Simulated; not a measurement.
# Contact densities of MgPd against volume

```
Mg Pd
1.0
     3.15538    0.00000    0.00000
     0.00000    3.15538    0.00000
     0.00000    0.00000    3.15538
Mg Pd
1 1
Cartesian
  0.0000 0.0000 0.0000
  1.5777 1.5777 1.5777
```

Atom numbers follow the list: Mg1, Pd2.

Conventional cell: a = 3.155 Å, b = 3.155 Å, c = 3.155 Å, α = 90.00°, β = 90.00°, γ = 90.00°. Around Mg (atom 1) lie 8 Pd at 2.73 Å. Pd (atom 2) has 8 Mg at 2.73 Å as nearest neighbours.

The cell is the one relaxed in the Materials Project (mp-506), not relaxed further here; entries there can be hypothetical.

Spin polarisation is left out, and whether a magnetic state lies lower isn't shown here.

Computed with DFT, PBEsol, all-electron PAW with datasets made for the crystal, scalar-relativistic.

Numerical set-up: a Γ-centred 13×13×13 k mesh, Fermi–Dirac smearing of 0.08 eV, cutoff 260 eV (chosen by the program for this cell), no spin polarisation.

The contact density is the mean electron density over the nuclear volume; its changes follow the s electrons' response to bonding and compression. Changes below are taken from the unscaled cell, where it is 7769.74 e/Å³ at Mg1, 864353 e/Å³ at Pd2.

The datasets are made afresh for each cell, so very small changes are uncertain.

Does compression raise or lower the contact density at Mg1?

It raises it, by 0.56 e/Å³ over the whole range.

Tabulate the changes with volume.


```
V/V(cell)  P (GPa)  Δρ(0) Mg1 (e/Å³)  Δρ(0) Pd2 (e/Å³)
   0.9405      5.9              0.31              4.94
   1.0000     -1.1              0.00              0.00
   1.0600     -6.2             -0.25             -4.56
```

Cost: 3 timed runs behind this (inputs of 2 atoms) took 4.8 to 11 s of wall time each, on one thread of Intel Xeon 6975P-C (Granite Rapids). Launch command: `dft run input.yaml --threads 1 --pin off --max-ram 2048MiB --backend cpu --events-out ev --progress --plain --runs-dir out`. The hosts were shared, so the times are rough. The program was a development build.
